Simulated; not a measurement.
A run of the program is set up as follows.

input.yaml

```yaml
crystal:
  lattice:
    - [3.82, 0.0, 0.0]
    - [0.0, 3.82, 0.0]
    - [0.0, 0.0, 3.82]
  atoms:
    - { symbol: Pd, position: [0.5, 0.5, 0.0] }
    - { symbol: Pd, position: [0.5, 0.0, 0.5] }
    - { symbol: Pd, position: [0.0, 0.5, 0.5] }
    - { symbol: Ti, position: [0.0, 0.0, 0.0] }
hamiltonian:
  xc: pbesol
  pseudopotentials: { kind: paw_fr }
magnetization:
  noncollinear: true
  spin_orbit: true
kpoints:
  mp_grid: { grid: [7, 7, 7] }
  band_path:
    path:
      - [[0.0, 0.0, 0.0], [0.0, 0.5, 0.0], [0.5, 0.5, 0.0], [0.0, 0.0, 0.0], [0.5, 0.5, 0.5], [0.0, 0.5, 0.0]]
      - [[0.5, 0.5, 0.0], [0.5, 0.5, 0.5]]
    npoints: 14
scf:
  occupations: { method: fermi_dirac, width: 0.05 }
  n_extra_bands: 10
output:
  forces: true
  stress: true
  eigenvalues: true
  fatbands: false
  write_density: true
  write_potential: true
  elf: true
  volumetric_format: npy
```

Potentials or basis: built-in PAW.

Command:

```console
$ dft run input.yaml --threads 2 --pin off --max-ram 5632MiB --backend cpu --events-out ev --progress --plain --runs-dir out
```

**Question.** Estimate the pressure.

**Answer.** 8.4 GPa.

**Question.** What does it give for the band gap on the k mesh?

**Answer.** None (metal or under the smearing width).

Levels at the corners of the path, in eV from the Fermi level:
```tsv
point	band 62	band 63	band 64	band 65	band 66	band 67	band 68	band 69	band 70	band 71
Γ	-0.58	-0.58	-0.58	1.21	1.21	1.21	1.21	1.90	1.90	1.90
X	-2.59	-1.70	-1.70	-0.63	-0.63	-0.18	-0.18	-0.16	-0.16	0.57
M	-2.53	-2.37	-2.37	-2.33	-2.33	0.20	0.20	0.22	0.22	0.48
Γ	-0.58	-0.58	-0.58	1.21	1.21	1.21	1.21	1.90	1.90	1.90
R	-0.99	-0.18	-0.18	-0.18	-0.18	-0.11	-0.11	0.02	0.02	0.87
X	-2.59	-1.70	-1.70	-0.63	-0.63	-0.18	-0.18	-0.16	-0.16	0.57
M	-2.53	-2.37	-2.37	-2.33	-2.33	0.20	0.20	0.22	0.22	0.48
R	-0.99	-0.18	-0.18	-0.18	-0.18	-0.11	-0.11	0.02	0.02	0.87
```

Caveat: the PAW data sets come from PBE, with cores solved anew for the run's functional, which leaves a small shift of forces and pressure.

Run time: the PBEsol band structure with spin-orbit coupling behind this (4 atoms in its input) took 45 s of wall time on 2 threads of Arm Neoverse V1, with a peak memory of 0.73 GiB. The host was shared, and the program was a development build.
